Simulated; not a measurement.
A first try at an equation of state with a fit of AlCo, space group Pm-3m, using the program through its Python package.

Run as a notebook:

```python
import dft
import numpy as np
from scipy.optimize import curve_fit
```

```python
vectors0 = np.array([
    [2.819403, 0.0, 0.0],
    [0.0, 2.819403, 0.0],
    [0.0, 0.0, 2.819403],
])
sites = [
    ("Al", [0.0, 0.0, 0.0], 0.0),
    ("Co", [0.5, 0.5, 0.5], 3.2),
]
```

```python
def build(cell):
    crystal = dft.Crystal(lattice=dft.Lattice(cell))
    for symbol, position, moment in sites:
        crystal = crystal.atom(symbol, position, moment=moment or None)
    return crystal
```

```python
def vinet(v, e0, v0, b0, b1):
    eta = (v / v0) ** (1 / 3)
    return e0 + 2 * b0 * v0 / (b1 - 1) ** 2 * (2 - (5 + 3 * b1 * (eta - 1) - 3 * eta) * np.exp(-1.5 * (b1 - 1) * (eta - 1)))
```

```python
volumes, energies, pressures = [], [], []
for scale in np.linspace(0.88, 1.12, 7):
    cell = vectors0 * scale ** (1 / 3)
    calc = build(cell).calculation()
    calc = calc.functional("PBE")
    calc = calc.basis(16 * dft.Ha)
    calc = calc.occupations("Fermi-Dirac")
    calc = calc.spin("collinear")
    calc = calc.kpoints(10, 10, 10)
    calc = calc.stress()
    r = calc.run(threads=1, pin="off").report
    volumes.append(abs(np.linalg.det(cell)) / len(sites))
    energies.append(r["free_energy_ev"] / len(sites))
    pressures.append(np.trace(r["stress_gpa"]) / 3)
    print(f"V = {volumes[-1]:8.4f} A^3/atom  F = {energies[-1]:.5f} eV/atom  P = {pressures[-1]:8.3f} GPa")
```

    Traceback (most recent call last):
      File "<cell 5>", line 4, in <module>
        calc = build(cell).calculation()
               ~~~~~^^^^^^
      File "<cell 3>", line 2, in build
        crystal = dft.Crystal(lattice=dft.Lattice(cell))
                                         ~~~~~~~~~~~~~~^^^^^^
    TypeError: Lattice.__init__() takes 1 positional argument but 2 were given

What is wrong, and how is it mended?

The fault: a lattice is made by Lattice.of, not by the class itself. The change:

```diff
--- before
+++ after
@@
 def build(cell):
-    crystal = dft.Crystal(lattice=dft.Lattice(cell))
+    crystal = dft.Crystal(lattice=dft.Lattice.of(cell))
     for symbol, position, moment in sites:
```

Notebook, run cell by cell (the value of a cell's last expression is shown):

(earlier cells as before)

**Cell 3**
```python
def build(cell):
    crystal = dft.Crystal(lattice=dft.Lattice.of(cell))
    for symbol, position, moment in sites:
        crystal = crystal.atom(symbol, position, moment=moment or None)
    return crystal
```

**Cell 4**
```python
def vinet(v, e0, v0, b0, b1):
    eta = (v / v0) ** (1 / 3)
    return e0 + 2 * b0 * v0 / (b1 - 1) ** 2 * (2 - (5 + 3 * b1 * (eta - 1) - 3 * eta) * np.exp(-1.5 * (b1 - 1) * (eta - 1)))
```

**Cell 5**
```python
volumes, energies, pressures = [], [], []
for scale in np.linspace(0.88, 1.12, 7):
    cell = vectors0 * scale ** (1 / 3)
    calc = build(cell).calculation()
    calc = calc.functional("PBE")
    calc = calc.basis(16 * dft.Ha)
    calc = calc.occupations("Fermi-Dirac")
    calc = calc.spin("collinear")
    calc = calc.kpoints(10, 10, 10)
    calc = calc.stress()
    r = calc.run(threads=1, pin="off").report
    volumes.append(abs(np.linalg.det(cell)) / len(sites))
    energies.append(r["free_energy_ev"] / len(sites))
    pressures.append(np.trace(r["stress_gpa"]) / 3)
    print(f"V = {volumes[-1]:8.4f} A^3/atom  F = {energies[-1]:.5f} eV/atom  P = {pressures[-1]:8.3f} GPa")
```
Output:
```text
DeckWarning: where an SCF of this run starts from atoms to list the orders of its open shells, Co (site 1, from 0) starts with 3.00 μB on its 3d shell, in the place of the 3.20 μB that the deck gives it: its open shells can hold no more by Hund's first rule. To start from spheres of the given moment, type scf.initial_density.shell_occupations: []
RunWarning: the starting moments were not kept: the SCF closed with an absolute magnetisation of 2.6e-6 μB, where they sum to 3.2 μB in size (1 site). That is at most 0.1 of that sum. Measured as dr2_m measures the in/out step, that magnetisation stands 1.5e-11 eV from none, at or under the dr2_threshold of 1.0e-7 eV: it is no larger than a step whose dr2_m would equal this threshold. The system [...]
V =   9.8611 A^3/atom  F = -2832.23250 eV/atom  P =   41.203 GPa
V =  10.3093 A^3/atom  F = -2832.32759 eV/atom  P =   27.269 GPa
V =  10.7575 A^3/atom  F = -2832.38752 eV/atom  P =   15.966 GPa
V =  11.2058 A^3/atom  F = -2832.41888 eV/atom  P =    6.776 GPa
V =  11.6540 A^3/atom  F = -2832.42701 eV/atom  P =   -0.709 GPa
V =  12.1022 A^3/atom  F = -2832.41621 eV/atom  P =   -6.811 GPa
V =  12.5505 A^3/atom  F = -2832.38995 eV/atom  P =  -11.781 GPa
```

**Cell 6**
```python
guess = (min(energies), volumes[int(np.argmin(energies))], 0.5, 4.5)
(e0, v0, b0, b1), _ = curve_fit(vinet, np.array(volumes), np.array(energies), p0=guess, maxfev=20000)
print(f"Vinet fit: V0 = {v0:.4f} A^3/atom, B0 = {160.21766 * b0:.1f} GPa, B1 = {b1:.2f}")
print("largest residual", round(1000 * float(np.abs(vinet(np.array(volumes), e0, v0, b0, b1) - energies).max()), 3), "meV/atom")
```
Output:
```text
Vinet fit: V0 = 11.6068 A^3/atom, B0 = 178.5 GPa, B1 = 4.34
largest residual 0.023 meV/atom
```

What to keep in mind:
- Total energies depend on the potentials; only differences at equal settings carry meaning.
- The SCF didn't keep the moments it started from (some shrank, vanished or turned); what is printed is the state reached.
- For a metal this k-point mesh is coarse: on a finer one energies can move by several to tens of meV an atom and pressures by half a GPa or more, differences at one mesh by less.
- Pressure is positive in compression.
- At these settings the cell as given stands under about 7 GPa, so it isn't at this functional's equilibrium volume.
- The structure comes from a database of computed cells and needn't be a stable or known phase.
- Warnings are shown shortened and without file and line.
- Timing: 31 s on 1 thread of Arm Neoverse V1 (shared host), peak memory 0.43 GiB.
